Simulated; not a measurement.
**BeTe (F-43m): equation of state with a fit**

Where is the equilibrium volume of BeTe (F-43m), and how stiff is it? The task is an equation of state with a fit, for BeTe (F-43m).

The COD entry's cell or inner coordinates are ideal or old and differ from later refinements, so a difference from it is no clean test against experiment.

All numbers are computed with an electronic-structure code through its Python package. Level of theory: DFT PBE, plane waves, PAW.

**1. Starting point**

It takes space group F-43m (No. 216, cubic). Conventional cell: a = 5.540 Å, b = 5.540 Å, c = 5.540 Å, α = 90.00°, β = 90.00°, γ = 90.00°. Be (site symmetry -43m) has 4 Te at 2.40 Å as nearest neighbours. Te (site symmetry -43m) is surrounded by 4 Be at 2.40 Å.

No structure file is read: the coordinates are typed or built in the script.

**2. The code**

run_eos.py

```python
# -*- coding: utf-8 -*-
"""Equation of state of BeTe."""

import dft
import numpy as np
from pymatgen.analysis.eos import EOS

vectors0 = np.array([
    [0.0, 2.77, 2.77],
    [2.77, 0.0, 2.77],
    [2.77, 2.77, 0.0],
])
sites = [
    ("Be", (0.0, 0.0, 0.0)),
    ("Te", (0.25, 0.25, 0.25)),
]


def on_lattice(cell):
    crystal = dft.Crystal(lattice=dft.Lattice.of(cell))
    for symbol, position in sites:
        crystal = crystal.atom(symbol, position)
    return crystal

# uniform scaling of the cell
volumes, energies = [], []
for scale in np.linspace(0.88, 1.12, 7):
    cell = vectors0 * scale ** (1 / 3)
    job = (
        on_lattice(cell).calculation()
        .functional("pbe")
        .occupations("fixed")
        .basis(500)
        .kpoints(5, 5, 5)
    )
    rep = job.run(threads=1).report
    volumes.append(abs(np.linalg.det(cell)) / len(sites))
    energies.append(rep["free_energy_ev"] / len(sites))
    print(f"V = {volumes[-1]:8.4f} A^3/atom  F = {energies[-1]:.5f} eV/atom")

for form in ["murnaghan", "pourier_tarantola", "birch_murnaghan"]:
    fit = EOS(eos_name=form).fit(volumes, energies)
    print(f"{form:18s} V0 {fit.v0:8.4f} A^3/atom  B0 {fit.b0_GPa:7.1f} GPa  B1 {fit.b1:5.2f}")
```

**3. The input behind the calls**

The package turns the script's settings into the engine's input (first run):

```yaml
crystal:
  lattice:
    - [0.0, 2.6544466008127823, 2.6544466008127823]
    - [2.6544466008127823, 0.0, 2.6544466008127823]
    - [2.6544466008127823, 2.6544466008127823, 0.0]
  atoms:
    - { symbol: Be, position: [0.0, 0.0, 0.0] }
    - { symbol: Te, position: [0.25, 0.25, 0.25] }
basis:
  ecutwfc: 500.0
kpoints:
  mp_grid:
    grid: [5, 5, 5]
hamiltonian:
  xc: pbe
scf:
  occupations:
    method: fixed
```

**4. Launch**

On the command line:

```console
python run_eos.py
```

**Question.** Where does the minimum lie against the volume typed, and how stiff is the crystal?

**Answer**, as computed:

| quantity | value |
| --- | --- |
| runs compared | 7 |
| range of energy | 175.62 meV/atom |
| lowest point, volume (Å³/atom) | 22.954 |
| equilibrium volume (fit) | 22.76 Å³/atom |
| bulk modulus (fit) | 56 GPa |

A third-order Birch-Murnaghan fit through the 7 points has its minimum at 22.76 Å³ an atom, 7.1 % above the typed cell, with a bulk modulus of 56 GPa and dB/dP = 4.0. From that minimum the energy rises by 175.9 meV an atom on the compressed side and 7.8 meV on the expanded side. The window is off centre, so dB/dP is rough. What to keep in mind:
- Of the deposited cell: the entry's cell lengths or inner coordinates differ somewhat from later room-temperature determinations.

**Sources of the measured values.**

The cubic cell edge of zincblende BeTe is given as 5.627 Å, an experimental value quoted from earlier work [1], and as 5.626 Å in reference works [2, 3], one of which places it at room temperature [3]. Either serves to check a calculated lattice constant, though not at the level of the last digit. A compiled Be–Te bond length of 2.41 Å [4] is an old value, about 0.03 Å shorter than the cell edge implies, and the cell edge is the better reference.

Two experimental values of the absolute gap, 2.7 and 2.8 eV, are quoted from earlier work [1]. The gap is identified as indirect, with the conduction band minimum at X, on the strength of a band-structure calculation [1]. A calculation without spin-orbit coupling places the valence band maximum too low, and so overestimates this gap by roughly 0.3 eV relative to one that includes it.

Angle-resolved photoemission on a 100 nm film grown by molecular beam epitaxy on GaAs(100), with a Te-rich (2×1) surface, gives two energies relative to the valence band maximum. A peak near −1 eV is assigned, with the help of calculated spectra, to the split-off band close to Γ [1]; it approximates the spin-orbit splitting there. A non-dispersive peak at −5.5 eV is attributed to a high density of states near X in the lower valence bands [1], and is better compared with a density of states than with a single band energy.

Sources

[1] "The band structure of BeTe - a combined experimental and theoretical study" (1997, arXiv:cond-mat/9712266)
[2] a printed reference work, on cubic zinc sulfide structure type and related compounds
[3] a printed reference work, on general properties of tetrahedral semiconductors
[4] a printed reference work, on covalent radii and interatomic distances in crystals

Time and hardware: 8 timed runs behind this (inputs of 2 atoms) needed 0.29 to 3.6 s of wall time each (median 0.34 s), on one thread (processor not recorded). The program was a development build.
